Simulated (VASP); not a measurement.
Write the native input for VASP 6.6.1 that does the following.

```
Task                   : band structure
Functional             : PBE
Potentials or basis    : VASP PAW PBE potentials, release 64 (Zn, Cu, Sn_d, Se)
Cutoff                 : 520 eV
k mesh                 : 10 × 10 × 10
Occupations            : methfessel-paxton, width 0.1 eV
Spin                   : no spin polarisation
Further INCAR settings : ALGO = Normal; EDIFF = 1e-06; NBANDS = 46
```

The structure of ZnCu2SnSe4 lies in POSCAR:

```
ZnCu2SnSe4                              
1.0
   -2.8325121695      2.8325121667      5.6631203632
    2.8325121695     -2.8325121667      5.6631203632
    2.8325121667      2.8325121695     -5.6631203632
  Zn              Cu              Sn              Se            
     1     2     1     4
Direct
     0.7500000000000000    0.2500000000000000    0.5000000000000000
     0.2500000000000000    0.7500000000000000    0.5000000000000000
     0.0000000000000000    0.0000000000000000    0.0000000000000000
     0.5000000000000000    0.5000000000000000    0.0000000000000000
     0.6299398007125161    0.6398559926438869    0.5309960500260681
     0.1088599426178189    0.0989437506864481    0.4690039499739320
     0.9010562493135520    0.3700601992874839    0.0099161919313709
     0.3601440073561131    0.8911400573821811    0.9900838080686292
```

The cell comes from a database or a generator and needn't be the stable form of this composition.

One way to write it, as run:

INCAR

```
SYSTEM = ZnCu2SnSe4
PREC = Accurate
ENCUT = 520
EDIFF = 1E-6
ISMEAR = 1
SIGMA = 0.1
LREAL = .FALSE.
LASPH = .TRUE.
NELM = 80
ALGO = Normal
ISIF = 2
LWAVE = .FALSE.
LCHARG = .FALSE.
LMAXMIX = 4
GGA = PE
NBANDS = 46
KPAR = 4
```

KPOINTS

```
Automatic mesh
0
G
  10 10 10
  0 0 0
```

KPOINTS_OPT

```
explicit points
243
Reciprocal
 0.0000000000  0.0000000000  0.0000000000 1
 0.0000000000  0.0000000000  0.0357142857 1
 0.0000000000  0.0000000000  0.0714285714 1
 0.0000000000  0.0000000000  0.1071428571 1
 0.0000000000  0.0000000000  0.1428571429 1
 0.0000000000  0.0000000000  0.1785714286 1
[... 235 lines left out ...]
 0.0319732900  0.0319732900  0.4680267100 1
-0.0319732900 -0.0319732900  0.5319732900 1
```

Potentials or basis: VASP PAW PBE potentials, release 64 (Zn, Cu, Sn_d, Se).

The run is started by

```sh
$ cat potpaw_PBE.64/Zn/POTCAR potpaw_PBE.64/Cu/POTCAR potpaw_PBE.64/Sn_d/POTCAR potpaw_PBE.64/Se/POTCAR > POTCAR
$ mpirun -np 4 vasp_std > vasp.out
```

It gave:

* Pressure: 3.5 GPa
* Largest force: 0.047 eV/Å
* Band gap along the path: none (metal or under the smearing width)

Caveat: spin-orbit coupling is left out, which moves the levels of the heavy elements; the run has no spin polarisation.

Wall time 24 min on 4 MPI ranks on AMD EPYC 7R13 Processor (Zen 3), on a shared host, peak memory 1.8 GiB a rank.
